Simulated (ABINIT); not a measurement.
Crystal: TlCl.

```
CELL_PARAMETERS angstrom
3.83400 0.00000 0.00000
0.00000 3.83400 0.00000
0.00000 0.00000 3.83400
ATOMIC_POSITIONS crystal
Tl 0.00000 0.00000 0.00000
Cl 0.50000 0.50000 0.50000
```

Base run:

```yaml
Program: ABINIT 10.8.3 (patched build)
Functional: rPW86PBE
Potentials_or_basis: JTH PAW PBE v2.0
Cutoff: 680 eV
k_mesh: 7 × 7 × 7
Occupations: fermi-dirac, width 0.05 eV
Spin: no spin polarisation
```

Its results: pressure 2.2 GPa.

Problem. The run is repeated on the same cell with these changes: functional from rPW86PBE to LDA; potentials or basis from JTH PAW PBE v2.0 to JTH PAW LDA v2.0 sp; valence electrons from 20 to 10. What comes out?

Solution. Pressure -3.3 GPa.

Caveats: the PAW data sets were made with another functional, which shifts forces and pressure a little (some runs); this set keeps more shells in the core, which shifts pressures and gaps (some runs).

Wall times with 2 atoms in the input: LDA band structure, 38 s; rPW86PBE band structure, 1.7 min. They ran on one thread of Intel Xeon at 2.7 GHz. The times give a sense of scale, and aren't a controlled comparison. The hosts were shared, so the times are rough.
